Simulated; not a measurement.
## HCl on several surfaces: where does it stick?

Plane-wave DFT, PBE+D3(BJ), scalar-relativistic PAW potentials, cutoff 420 eV, no spin-orbit coupling; no spin polarisation. One HCl on the relaxed slab of each surface, relaxed from 2 starts; the lowest end is kept. E_ads counts from the clean slab and the free molecule, negative is bound, no zero-point or thermal terms.

| surface | area per molecule (Å²) | slab thickness (Å) |
| --- | --- | --- |
| InP (F-43m)(110), top plane InP | 49 | 4.2 |
| NbN (Fm-3m)(100), top plane NbN | 38 | 4.4 |
| TiO₂ (P4_2/mnm)(110), top plane O closed with OH | 39 | 5.8 |

Order the surfaces by binding, and say what becomes of the molecule.

| surface | E_ads (eV) | ends as | lowest atom over the slab (Å) |
| --- | --- | --- | --- |
| NbN (Fm-3m)(100), top plane NbN | -2.10 | Cl + H | 1.03 |
| InP (F-43m)(110), top plane InP | -1.09 | Cl + H | 0.49 |
| TiO₂ (P4_2/mnm)(110), top plane O closed with OH | -0.18 | one piece | 1.48 |

What does that mean for selective growth or etching at 500 K?

Where it stays in one piece the residence time is τ = 10⁻¹³ s × exp(−E_ads/k_BT): TiO₂ (P4_2/mnm)(110), top plane O closed with OH 10^-11 s. Where it came apart without a barrier in the relaxation, the energy is that of a reaction, and the way back is recombination. The spread of 1.92 eV between the strongest and the weakest surface is 45 k_BT, which favours NbN (Fm-3m)(100), top plane NbN. Selectivity in a process also hangs on barriers, coverage, defects and the groups that really cover the surface; few starts were tried, so lower ends can exist.

Slabs are thin, meshes coarse (errors of a tenth or two of an eV), and their faces ideal or simply closed, not reconstructed as in a reactor.

Cost: about 490 core-minutes for the runs cited, on Arm Neoverse V2, AMD EPYC (Zen 3), Arm Neoverse V1 (shared hosts).